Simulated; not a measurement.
An 8-atom cell of InS started from a crystallographic database, relaxed with r2SCAN. Space group Pnnm (No. 58), orthorhombic; conventional cell a = 4.698 Å, b = 10.671 Å, c = 3.964 Å, 24.84 Å³ an atom. In is surrounded by 3 S at 2.53–2.56 Å and 1 In at 2.80 Å; S is surrounded by 3 In at 2.53–2.56 Å.

```cif
data_structure
_symmetry_space_group_name_H-M 'Pnnm'
_symmetry_Int_Tables_number 58
_cell_length_a 4.6977
_cell_length_b 10.6715
_cell_length_c 3.9644
_cell_angle_alpha 90.000
_cell_angle_beta 90.000
_cell_angle_gamma 90.000
_cell_volume 198.74
loop_
_atom_site_label
_atom_site_type_symbol
_atom_site_symmetry_multiplicity
_atom_site_Wyckoff_symbol
_atom_site_fract_x
_atom_site_fract_y
_atom_site_fract_z
_atom_site_occupancy
In1 In 4 g 0.12363 0.11937 0.00000 1
S1 S 4 g 0.95804 0.34449 0.00000 1
```

3 runs of a PAW code on this cell differ in the functional (and in the settings that go with it). Levels are in eV from each run's valence top; v1 is the last filled band, c1 the first empty one.

Run A, mean stress 0.0 GPa (compression positive):

| point | v2 | v1 | c1 | c2 |
| --- | --- | --- | --- | --- |
| Γ | -0.89 | -0.39 | 1.96 | 3.10 |
| X | -0.41 | -0.41 | 2.48 | 2.48 |
| S | -0.32 | -0.32 | 2.52 | 2.52 |
| Y | -0.64 | -0.64 | 2.09 | 2.09 |

Run B, mean stress -0.5 GPa (compression positive):

| point | v2 | v1 | c1 | c2 |
| --- | --- | --- | --- | --- |
| Γ | -1.03 | -0.38 | 2.99 | 4.28 |
| X | -0.43 | -0.43 | 3.55 | 3.55 |
| S | -0.36 | -0.36 | 3.61 | 3.61 |
| Y | -0.72 | -0.72 | 3.15 | 3.15 |

Run C, mean stress -0.3 GPa (compression positive):

| point | v2 | v1 | c1 | c2 |
| --- | --- | --- | --- | --- |
| Γ | -0.99 | -0.37 | 2.36 | 3.60 |
| X | -0.41 | -0.41 | 2.91 | 2.91 |
| S | -0.33 | -0.33 | 2.96 | 2.96 |
| Y | -0.70 | -0.70 | 2.51 | 2.51 |

**Question.** Match the runs to r2SCAN, HSE06, PBE0.

**Answer.** A is r2SCAN, B is PBE0, C is HSE06. In order of the gap: r2SCAN 1.78, HSE06 2.19, PBE0 2.80 eV. The stress vanishes for r2SCAN, which relaxed the cell.

No spin polarisation and no zero-point or thermal motion.

Spin-orbit coupling is left out, which matters wherever the heavy atoms make up the band edges.

The program warns that its thresholds are loose for a hybrid's stress.

The meshes of the hybrids are coarse, so their gaps aren't converged to the digits shown.

Wall time of the runs with 8 atoms in the input: PBE band structure, 19 s on 2 threads; r2SCAN single point, 21 s on 2 threads; PBE relaxation, 48 s on 2 threads; PBE0 single point, 54 s on one NVIDIA H100 GPU, with 2 threads; HSE06 single point, 67 s on one NVIDIA H100 GPU, with 2 threads; r2SCAN relaxation, 92 s on 2 threads. They ran on 2 threads of AMD EPYC 7R13 (Zen 3), plus one NVIDIA H100 GPU for 2 of the runs. Launch command of the longest: `dft run input.yaml --threads 2 --pin off --max-ram 29491MiB --backend cpu --events-out ev --progress --plain --runs-dir out`. This isn't a like-for-like benchmark. The hosts were shared with other jobs. The program was a development build.
